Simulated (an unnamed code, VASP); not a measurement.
This is a calculation of Lu for VASP 6.6.1.

Contents of INCAR:

```
PREC = Accurate
ENCUT = 600
EDIFF = 1E-7
ISMEAR = -1
SIGMA = 0.05
LREAL = F
LASPH = T
NELM = 60
ALGO = Fast
ISIF = 3
LWAVE = F
LCHARG = F
GGA = PE
IBRION = 2
NSW = 60
EDIFFG = -0.02
```

The input KPOINTS:

```
regular mesh
0
Gamma
  10 10 10
```

Contents of POSCAR:

```
Lu
1.0
   -1.9541071088      1.9541071088      1.9541071088
    1.9541071088     -1.9541071088      1.9541071088
    1.9541071088      1.9541071088     -1.9541071088
Lu
1
Direct
    0.0000000000      0.0000000000      0.0000000000
```

Potentials or basis: VASP PAW PBE potentials, release 64 (Lu).

The run is started by

```sh
$ cat potpaw_PBE.64/Lu/POTCAR > POTCAR
$ mpirun -np 1 vasp_std > vasp.out
```

Question: Translate it to the unnamed code. Potentials there: unnamed-code PAW.

Answer: As run (the cutoff follows the program's own potentials):

The input input.yaml:

```yaml
crystal:
  lattice:
    - [-1.9541071088, 1.9541071088, 1.9541071088]
    - [1.9541071088, -1.9541071088, 1.9541071088]
    - [1.9541071088, 1.9541071088, -1.9541071088]
  atoms:
    - { symbol: Lu, position: [0.0, 0.0, 0.0] }
hamiltonian:
  xc: pbe
  pseudopotentials: { kind: paw }
kpoints:
  mp_grid: { grid: [10, 10, 10] }
scf:
  occupations: { method: fermi_dirac, width: 0.05 }
output:
  forces: true
  stress: true
  eigenvalues: true
relax:
  f_tol: 0.01
  max_steps: 40
  cell: { stress_tol: 0.05 }
```

Potentials or basis: unnamed-code PAW.

Launch:

```bash
$ dft run input.yaml --threads 2 --pin off --max-ram 5632MiB --backend cpu --events-out ev --progress --plain --runs-dir out
```

Both were run:

|  | VASP | unnamed code | unnamed code less VASP |
| --- | --- | --- | --- |
| gap on the k mesh at the Fermi level, each at its own relaxed structure (eV) | none | none | - |
| relaxed volume (Å³/atom) | 30.04 | 29.60 | -0.446 |
| relaxed cell length with the largest relative difference (Å) | 3.392 | 3.375 | -0.0168 |

A gap of «none» marks a metal or a gap that the smearing closes.

Caveats: the plane-wave basis is chosen anew once the cell has moved, so the energies of steps on either side of that aren't comparable (unnamed code). Spin-orbit coupling is left out, which matters for the levels of Lu.

Run times:

- unnamed code: 3.6 s of wall time on 2 threads of an Arm Neoverse V1, started by `dft run input.yaml --threads 2 --pin off --max-ram 5632MiB --backend cpu --events-out ev --progress --plain --runs-dir out`.

Each run was timed once on a shared host, so it is rough. The unnamed code's time covers its whole relaxation, of 3 steps. The unnamed code was a development build. These times show the scale of the cost.
